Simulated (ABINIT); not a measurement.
CSO:

```
CELL_PARAMETERS angstrom
3.29399 1.90179 2.02352
-3.29399 1.90179 2.02352
0.00000 -3.80357 2.02352
ATOMIC_POSITIONS crystal
S 0.54100 0.54100 0.54100
O 0.99149 0.99149 0.99149
C 0.79770 0.79770 0.79770
```

The cell comes from a database or a generator and needn't be the stable form of this composition.

- Program: ABINIT 10.8.3 (patched build)
- Task: single point
- Functional: PBE
- Potentials or basis: JTH PAW PBE v2.0
- Cutoff: 626 eV
- k mesh: 7 × 7 × 7
- Occupations: fermi-dirac, width 0.05 eV
- Spin: no spin polarisation

On this cell: pressure 0.1 GPa; largest force 0.541 eV/Å; band gap on the k mesh 4.89 eV, indirect (least direct gap 5.02 eV).

The same run follows on a disturbed copy (atoms moved at random, drawn with an rms of 0.05 Å):

```
CELL_PARAMETERS angstrom
3.29399 1.90179 2.02352
-3.29399 1.90179 2.02352
0.00000 -3.80357 2.02352
ATOMIC_POSITIONS crystal
S 0.53721 0.54183 0.53875
O 0.98830 0.99803 0.99781
C 0.80369 0.80745 0.79619
```

Task: What does the disturbed cell give?

Result: The energy moves by +12.2 meV/atom; pressure -1.2 GPa; largest force 1.585 eV/Å; band gap on the k mesh 4.65 eV, indirect (least direct gap 4.78 eV).

Forces in eV/Å, atoms in the order of the input:
```
S    0.037  0.176  1.509
O    0.064  0.197  0.029
C   -0.101 -0.373 -1.537
```

Stress tensor (GPa, compression positive):
```
 0.48 -0.01  0.00
-0.01  0.44 -0.10
 0.00 -0.10 -4.62
```

Caveats: the atomic spheres overlap; an odd mesh through Γ misses points on the zone boundary, where band edges often lie.

Timing: of two timed runs behind this (PBE single point; inputs of 3 atoms), the shorter needed 20 s of wall time and the longer 73 s, on one thread of AMD EPYC 9R45 (Zen 5). Launch command: `abinit run.abi > log 2>&1`. The hosts were shared with other jobs.
